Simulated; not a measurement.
## Formation energy of VSe2

Level of theory: DFT, PBE with spin–orbit coupling, two-component spinors; plane waves to 420 eV with PAW datasets, Γ-centred 12×12×6 mesh, 0.05 eV Gaussian smearing. The datasets are the program's generated set soft_2.

The chain of runs began from a cell as deposited in COD, expanded in volume.

It takes space group P-3m1 (No. 164, trigonal). Conventional cell: a = 3.354 Å, b = 3.354 Å, c = 6.965 Å, α = 90.00°, β = 90.00°, γ = 120.00°. V (site symmetry -3m) is surrounded by 6 Se at 2.49 Å. Around Se (site symmetry 3m) lie 3 V at 2.49 Å. (Shells end 15 % past the nearest neighbour.)

The elements were computed in their standard states with the same datasets, cutoff and functional. The compound's run is ferromagnetic, with site spin moments V 0.67 μB. Total energies depend on the potentials used, so only differences within one code and one set of settings carry meaning.

Energy of the relaxed cell (3 atoms, smearing extrapolated to zero): -13853.093 eV. Elements, in eV/atom: V -2912.504, Se -5469.247.

Task: What is the formation energy?

Result: [-13853.093 − (1 × -2912.504 + 2 × -5469.247)] / 3 = -0.70 eV/atom, or -67 kJ per mole of atoms.

The value is for 0 K, without zero-point energy. Uncorrected semilocal values for oxides, chalcogenides and halides often miss by tenths of an eV an atom. A negative value shows stability against the elements alone, not against other compounds or structures.

Site moments are of spin, integrated over Gaussian weights of 0.5 Å, which gives about a tenth less on f atoms than spheres do. The structure is built of weakly bound layers, and this functional has no dispersion term, so their spacing and all that hangs on it (volume, the soft elastic constants, low modes, dielectric constants) are poorly given. Only parallel moments were tried, so the real magnetic order may be another.

Run time: the run behind this (3 atoms in its input, 3 SCF iterations) took 1.9 min (wall time) on 4 threads of Arm Neoverse V2, with a peak memory of 1.8 GiB. Launch command: `dft run input.yaml --threads 4 --pin off --max-ram 7168MiB --backend cpu --events-out ev --progress --plain --runs-dir out`. The host was shared, and the program was a development build.
